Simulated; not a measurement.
The system is EuMn2P2.

```xyz
5
Lattice="4.1430 0.0000 0.0000 -2.0715 3.5879 0.0000 0.0000 0.0000 7.0340" Properties=species:S:1:pos:R:3 pbc="T T T"
Eu    0.0000    0.0000    0.0000
Mn    2.0715    1.1960    2.6729
Mn    0.0000    2.3920    4.3611
P     2.0715    1.1960    5.2052
P     0.0000    2.3920    1.8288
```

Program: an electronic-structure code. Alike in all runs: task band structure; level PBEsol+U; potentials or basis built-in PAW; spin collinear, ferromagnetic start; cell as given; k mesh 8 × 8 × 4; cutoff (eV) 420; smearing fermi-dirac 0.05 eV.

Q: Order these runs on this cell by their pressure, lowest first.
A. U Eu f U = 2 eV, Mn d U = 2 eV
B. U Eu f U = 6 eV, Mn d U = 6 eV
C. U Eu f U = 3 eV, Mn d U = 3 eV
D. U Eu f U = 8 eV, Mn d U = 8 eV
E. U Eu f U = 4 eV, Mn d U = 4 eV

A: A (-2.2 GPa), C (0.2 GPa), E (1.8 GPa), B (4.3 GPa), D (6.1 GPa).

Caveats: the magnetic or orbital state may not be the lowest; only a ferromagnetic start was run, and an antiferromagnetic order may lie lower in energy; the PAW data sets come from PBE, with cores solved anew for the run's functional, which leaves a small shift of forces and pressure.

Not every run made on this cell is shown here.

Run times: 5 timed runs behind this (PBEsol+U band structure; inputs of 5 atoms) needed 15 to 19 s of wall time each (median 16 s), on 2 threads of Intel Xeon 6975P-C (Granite Rapids). The hosts were shared, so the times are rough. The program was a development build.
